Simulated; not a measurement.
Crystal: YbS.

```
Yb S
1.0
     0.00000    2.83850    2.83850
     2.83850    0.00000    2.83850
     2.83850    2.83850    0.00000
Yb S
1 1
Direct
  0.50000 0.50000 0.50000
  0.00000 0.00000 0.00000
```

Alike in all runs: program unnamed; functional PBE; potentials or basis built-in PAW; cutoff 420 eV (not typed: the program's choice for these potentials); k mesh 7 × 7 × 7; occupations fermi-dirac, width 0.05 eV.

Task: Only the start or the spin constraint differs. Which run ends lowest in energy?
A. collinear spin, ferromagnetic start of up to 0.8 μB; fixed moment 0.8
B. collinear spin, ferromagnetic start of up to 0.5 μB; fixed moment 0.5
C. collinear spin, program default start; fixed moment 0
D. collinear spin, ferromagnetic start of up to 1 μB; fixed moment 1
E. collinear spin, ferromagnetic start of up to 1.2 μB; fixed moment 1.2
F. collinear spin, ferromagnetic start of up to 0.2 μB; fixed moment 0.2

Result: C.

```tsv
start	free energy over the lowest (meV/atom)	net moment (μB)	site or absolute moments (μB)	gap
collinear spin, ferromagnetic start of up to 1.2 μB; fixed moment 1.2	506.0	1.20	Yb +0.73; S +0.08	-
collinear spin, ferromagnetic start of up to 0.8 μB; fixed moment 0.8	226.3	0.80	Yb +0.51; S +0.04	-
collinear spin, program default start; fixed moment 0	0.0	0.00	-	-
collinear spin, ferromagnetic start of up to 0.5 μB; fixed moment 0.5	89.8	0.50	Yb +0.32; S +0.02	-
collinear spin, ferromagnetic start of up to 1.5 μB; fixed moment 1.5	773.9	1.50	Yb +0.88; S +0.13	-
collinear spin, ferromagnetic start of up to 1 μB; fixed moment 1	352.3	1.00	Yb +0.62; S +0.05	-
collinear spin, ferromagnetic start of up to 2 μB; fixed moment 2	1297.8	2.00	Yb +1.08; S +0.26	-
collinear spin, ferromagnetic start of up to 0.2 μB; fixed moment 0.2	13.4	0.20	Yb +0.15; S +0.00	-
```

All polarised runs hold their moment fixed, so the table maps the energy against it. A still lower state may exist.

Caveats: spin-orbit coupling is left out, which moves the levels of the heavy elements; the total moment is fixed, so each spin has its own Fermi level; without U or exact exchange the f levels are misplaced, which can shift volumes.

Run times: 8 timed runs behind this (PBE single point; inputs of 2 atoms) took 1.2 to 2.8 s of wall time each (median 1.4 s), on 2 threads of Intel Xeon Platinum 8488C (Sapphire Rapids). Launch command: `dft run input.yaml --threads 2 --pin off --max-ram 5632MiB --backend cpu --events-out ev --progress --plain --runs-dir out`. The hosts were shared, and the program was a development build.
